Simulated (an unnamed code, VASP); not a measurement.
**ZrB: VASP beside the unnamed code**

```
Zr B
1.0
     0.00000    2.35560    2.35560
     2.35560    0.00000    2.35560
     2.35560    2.35560    0.00000
Zr B
1 1
Direct
  0.00000 0.00000 0.00000
  0.50000 0.50000 0.50000
```

Alike in both runs: task single point; functional r2SCAN; k mesh 10 × 10 × 10; occupations gaussian, width 0.025 eV; collinear spin.

|  | VASP | unnamed code |
| --- | --- | --- |
| version | VASP 6.6.1 | unnamed code |
| potentials or method | VASP PAW PBE potentials, release 64 (Zr_sv, B) | JTH PAW |
| plane-wave cutoff (eV) | 520 | 990 |
| valence electrons in the cell | 15 | 15 |

|  | VASP | unnamed code | unnamed code less VASP |
| --- | --- | --- | --- |
| gap on the k mesh at the Fermi level (eV) | none | none | - |
| pressure (GPa) | 25.9 | 25.7 | -0.21 |
| net moment per atom (μB) | 0.00 | 0.00 | 0.000 |

A gap of «none» marks a metal or a gap that the smearing closes.

Caveats: so large a pressure means that the cell lies far from this level's equilibrium, or that cutoff or potentials fall short (VASP); the potentials were made for another functional, which shifts forces and pressure (VASP); the magnetic or orbital state may not be the lowest (unnamed code); the starting moments weren't kept (unnamed code).

Time and hardware:

- unnamed code: 12 s of wall time on 1 thread of an Intel Xeon Platinum 8375C (Ice Lake), started by `dft run input.yaml --threads 1 --pin off --max-ram 2560MiB --backend cpu --events-out ev --progress --plain --runs-dir out`.

Each run was timed once on a host shared with other jobs, which can slow it. A run may also have computed things that aren't shown. The unnamed code was a development build.
